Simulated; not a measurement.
# How much do the gradients of SiC with Sb replacing C depend on the method?

Cell: a supercell of SiC (space group P6_3mc) built from a structure deposited in the COD, with the ions relaxed around the defect (PBE).

Space group P3m1 (No. 156); a = 6.1900, c = 15.1700 Å, γ = 120.00°.

```csv
site,Wyckoff,site symmetry,x,y,z
Si1,3d,.m.,0.8285,0.6569,0.1311
Si3,1b,3m.,0.3333,0.6667,0.1277
Si5,3d,.m.,0.8324,0.6648,0.6214
Si7,1b,3m.,0.3333,0.6667,0.6129
Si9,1a,3m.,0.0000,0.0000,0.2914
Si10,3d,.m.,0.0010,0.5005,0.2941
Si13,3d,.m.,0.1925,0.8075,0.7796
Si16,1c,3m.,0.6667,0.3333,0.7893
Si17,1a,3m.,0.0000,0.0000,0.9962
Si18,3d,.m.,0.0011,0.5006,0.9603
Si21,3d,.m.,0.1655,0.8345,0.4559
Si24,1c,3m.,0.6667,0.3333,0.4570
C25,3d,.m.,0.8275,0.6550,0.0070
C27,1b,3m.,0.3333,0.6667,0.0011
C29,3d,.m.,0.8331,0.6663,0.4976
C31,1b,3m.,0.3333,0.6667,0.4918
C33,1a,3m.,0.0000,0.0000,0.1651
C34,3d,.m.,0.0027,0.5013,0.1707
C37,3d,.m.,0.1703,0.8297,0.6586
C40,1c,3m.,0.6667,0.3333,0.6651
Sb,1a,3m.,0.0000,0.0000,0.8432
C42,3d,.m.,0.9974,0.4987,0.8330
C45,3d,.m.,0.1655,0.8345,0.3326
C48,1c,3m.,0.6667,0.3333,0.3333
```

One atom of each set is listed.

First run. The numbers come from a DFT calculation (PBE, plane waves and PAW, scalar-relativistic, 420 eV cutoff, Γ-centred 4×4×2 k-points, Fermi–Dirac smearing 0.01 eV, cell charge +1).

| site | V_zz (10²¹ V/m²) | η |
| --- | --- | --- |
| Si1 | -1.22 | 0.53 |
| Si3 | 0.45 | 0.00 |
| Si5 | -1.04 | 0.06 |
| Si7 | -1.66 | 0.00 |
| Si13 | -1.06 | 0.49 |
| Si17 | 5.09 | 0.00 |
| Si18 | -1.03 | 0.89 |
| Si21 | -0.24 | 0.26 |
| Si24 | -0.11 | 0.00 |
| C25 | -0.71 | 1.00 |
| C27 | 0.23 | 0.00 |
| C34 | -0.34 | 0.62 |
| Sb | -4.03 | 0.00 |
| C42 | -1.52 | 0.98 |

Second run. The same atoms and settings, except that the functional is r2SCAN and the cutoff is 500 eV.

(1) Given the first result, estimate the second.

## Answers

(1) 

```tsv
site	V_zz	η	change of V_zz
Si1	-1.22	0.48	0.00
Si3	0.47	0.00	+0.02
Si5	-1.04	0.08	0.00
Si7	-1.64	0.00	+0.02
Si13	-1.11	0.45	-0.05
Si17	5.23	0.00	+0.14
Si18	-1.03	0.93	0.00
Si21	-0.23	0.16	+0.01
Si24	-0.086	0.00	+0.02
C25	0.75	0.99	–
C27	0.25	0.00	+0.02
C34	-0.36	0.60	-0.02
Sb	-4.68	0.00	-0.65
C42	1.58	0.99	–
```

The largest change of V_zz along a kept axis is on Sb, from -4.03 to -4.68. In per cent, |V_zz| changes by +3 on Si, +16 on Sb (all sites that start above 2). On C42, C25 the largest principal value lies along another axis in the second run, so the two V_zz can't be compared directly. The table leaves out 10 of the 24 sites, with |V_zz| up to 1.54; their tensors move by 0.02 at most along any direction. The statements above cover all sites.

The run isn't spin-polarised, and a state with spin may lie lower. The defect repeats with the cell of 48 atoms, so it feels its images: sites between two images don't show the values beside a lone defect, and zeros or small values of η there can come from the images' arrangement. C and Si carry a gradient in the pure host already, so the values there aren't the defect's effect alone. The relaxation keeps the site symmetry 3m of the start, so the impurity can move only along its axis; a distortion that would localise the partly filled state isn't explored. A uniform background compensates the cell's charge. The defect cell has no gap above 0.1 eV on its mesh, so the values can hang on the smearing and the k-mesh. Without spin–orbit coupling (the program notes it for Sb) the gradients can shift by some per cent, and by up to a factor of two, as the program warns. With these PAW files V_zz is typically within 2 to 3 % of all-electron values, but misses above 10 % occur on Sb.
For the first run: The cell keeps the host's lattice, where the PBE pressure is 12 GPa (in a charged cell this depends on the convention for the mean potential).
For the second run: The cell keeps the host's lattice, where the r2SCAN pressure is 8 GPa (in a charged cell this depends on the convention for the mean potential).

Of two timed runs behind this (inputs of 48 atoms), the shorter needed 3.8 min of wall time and the longer 6.5 min, on one thread of Arm Neoverse V1. Launch command: `dft run input.yaml --threads 1 --pin off --max-ram 3072MiB --backend cpu --events-out ev --progress --plain --runs-dir out`. The machines were shared, so the times are rough. The program was a development build.
